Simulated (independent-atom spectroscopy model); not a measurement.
## Ba₂LaIrO₆: calculated X-ray and electron spectroscopy data

Density 7.213 g/cm³ (from a DFT-relaxed cell); formula mass 702 g/mol; mass fractions Ba 39.1 %, La 19.8 %, Ir 27.4 %, O 13.7 %.

**Electron-excited X-ray lines.** Simulated for a thin foil from relativistic binary-encounter-Bethe cross sections with tabulated yields, Coster-Kronig feeding and branching; no absorption or detector response. Only a fixed set of main lines is modelled (Kα, Kβ; from Sc Lℓ, Lη, Lα, Lβ1-4,6,15, Lγ1-3; from Gd Mα and Mβ, which are rough), and Siegbahn partners within 80 eV are merged at their weighted mean. Lines under 0.5 % are left out.

Conditions: 200 keV beam, spectrum up to 20 keV.

```csv
energy (keV),assignment,relative intensity
0.525,"O Kα1,2",100.0
1.979,"Ir Mα1,2",51.9
2.052,Ir Mβ,20.1
3.954,Ba Lℓ,2.3
4.121,La Lℓ,1.2
4.331,Ba Lη,0.74
4.465,"Ba Lα1,2",60.0
4.649,"La Lα1,2",30.3
4.827,Ba Lβ1,26.7
4.897,"Ba Lβ3,4",10.5
4.994,Ba Lβ6,0.52
5.042,La Lβ1,13.4
5.062,La Lβ4,2.1
5.143,La Lβ3,3.2
5.157,"Ba Lβ2,15",9.5
5.384,"La Lβ2,15",4.9
5.531,Ba Lγ1,4.3
5.792,La Lγ1,2.2
5.804,"Ba Lγ2,3",2.4
6.069,"La Lγ2,3",1.2
8.041,Ir Lℓ,1.6
9.167,"Ir Lα1,2",32.5
10.510,Ir Lβ4,2.1
10.708,Ir Lβ1,12.2
10.868,Ir Lβ3,2.5
10.919,"Ir Lβ2,15",5.9
12.513,Ir Lγ1,2.4
12.841,Ir Lγ2,0.52
12.924,Ir Lγ3,0.66
```

**Photoelectron survey.** Simulated survey. Each area is atoms × Dirac-Hartree-Slater cross section × dipole angular factor (unpolarised light) × TPP-2M mean free path, with flat transmission and tabulated elemental binding energies, so there are no chemical shifts. The TPP-2M gap parameter is set to 0, which shortens the paths if the solid is an insulator. Listed are full shells bound by more than 14 eV, with kinetic energy above 150 eV and area above 1 % of the strongest (a doublet is listed only if both partners pass the cuts on binding and kinetic energy, and then whole if its stronger partner passes 1 %); Auger lines and the 2s levels of N, O and F are left out, and shallow levels are bands in real solids.

Conditions: photon energy 1486.7 eV, 45° between source and analyser.

```csv
binding energy (eV),assignment,relative intensity
14.8,Ba 5p3/2,2.5
16.8,La 5p3/2,1.4
17.0,Ba 5p1/2,1.3
19.3,La 5p1/2,0.72
30.3,Ba 5s,1.2
48.0,Ir 5p3/2,3.1
60.8,Ir 4f7/2,25.9
63.0,Ir 5p1/2,1.3
63.8,Ir 4f5/2,20.3
89.9,Ba 4d5/2,21.9
92.6,Ba 4d3/2,15.2
95.2,Ir 5s,1.3
102.5,La 4d5/2,12.1
105.3,La 4d3/2,8.3
178.6,Ba 4p3/2,15.5
192.0,Ba 4p1/2,7.6
196.0,La 4p3/2,8.2
205.8,La 4p1/2,3.9
253.5,Ba 4s,5.9
274.7,La 4s,3.1
296.3,Ir 4d5/2,31.0
311.9,Ir 4d3/2,21.4
495.8,Ir 4p3/2,13.6
532.0,O 1s,37.5
577.8,Ir 4p1/2,4.8
691.1,Ir 4s,3.7
780.5,Ba 3d5/2,100.0
795.7,Ba 3d3/2,68.3
836.0,La 3d5/2,51.2
853.0,La 3d3/2,34.9
1063.0,Ba 3p3/2,32.0
1128.0,La 3p3/2,14.9
1137.0,Ba 3p1/2,13.1
1209.0,La 3p1/2,5.9
1293.0,Ba 3s,6.0
```

**X-ray optical constants.** With n = 1 − δ + iβ, δ and β are computed by summing Henke factors over the formula unit; they are rough near edges. The attenuation length counts photoabsorption alone, and no critical angle is given where β exceeds 0.3 δ.

```tsv
hν (eV)	δ	β	attenuation length (μm)	critical angle (°)
1680	3.650e-04	1.155e-04	0.508	–
1740	3.410e-04	1.031e-04	0.550	–
2220	2.139e-04	6.995e-05	0.635	–
2293.2	2.043e-04	6.268e-05	0.686	–
2984.3	1.281e-04	2.802e-05	1.18	0.917
8047.8	1.889e-05	2.295e-06	5.34	0.352
9251.7	1.436e-05	1.386e-06	7.70	0.307
18700	3.568e-06	1.678e-07	31.4	0.153
```

The total electron density is 1.82 per Å³.
